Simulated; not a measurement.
**Magnetic orders of TlCrTe2**

Level of theory: DFT PBE, scalar-relativistic, plane waves, PAW.

```
Cr Tl Te
1.0
     4.10983    0.00000    0.00000
    -2.05492    3.55922    0.00000
     0.00000    0.00000    7.94888
Cr Tl Te
1 1 2
Direct
  0.00000 0.00000 0.50000
  0.00000 0.00000 0.00000
  0.66667 0.33333 0.68330
  0.33333 0.66667 0.31670
```

The plane-wave cutoff is 420 eV and the Γ-centred k-mesh is 12×12×6. The occupation rule is Gaussian smearing, 0.1 eV, the list of starting moments (μB, in atom order) is 3 0 0 0 and the check for lower electronic states after the SCF is off.

Each order was relaxed in cell and atoms. A propagation vector, in units of the reciprocal vectors, doubles the cell, which takes an equally dense mesh. Site moments are spin moments in atom-centred spheres that scale with the neighbour distance. The states are those that the runs reached from these starts; a lower one can exist.

Task: Starts tried: no spin; ferromagnetic; antiferromagnetic, doubled cell, propagation vector (0, 0, 1/2). Which state comes out lowest, and what are the moments?

Result: The lowest state is ferromagnetic, reached from the start “ferromagnetic”, with site moments (μB) Cr +3.09, Te -0.11 (×2). The next state lies only 0.45 meV/atom higher, which mesh, smearing and relaxation can turn, so the order isn't settled.

```json
{"start": "no spin", "ends": "non-magnetic", "energy above lowest (meV/atom)": "278", "site moments (μB)": "none over 0.05", "gap on mesh (eV)": "metal", "volume (Å³/atom)": "26.62"}
{"start": "ferromagnetic", "ends": "ferromagnetic", "energy above lowest (meV/atom)": "0.00", "site moments (μB)": "Cr +3.09, Te -0.11 (×2)", "gap on mesh (eV)": "metal", "volume (Å³/atom)": "29.18"}
{"start": "antiferromagnetic, doubled cell, propagation vector (0, 0, 1/2)", "ends": "antiferromagnetic", "energy above lowest (meV/atom)": "0.45", "site moments (μB)": "Cr +3.10, Te -0.10 (×2), Cr -3.10, Te +0.10 (×2)", "gap on mesh (eV)": "metal", "volume (Å³/atom)": "29.18"}
```

Cost: 3 runs of about 13 core-minutes in all, on Arm Neoverse V2 (shared hosts).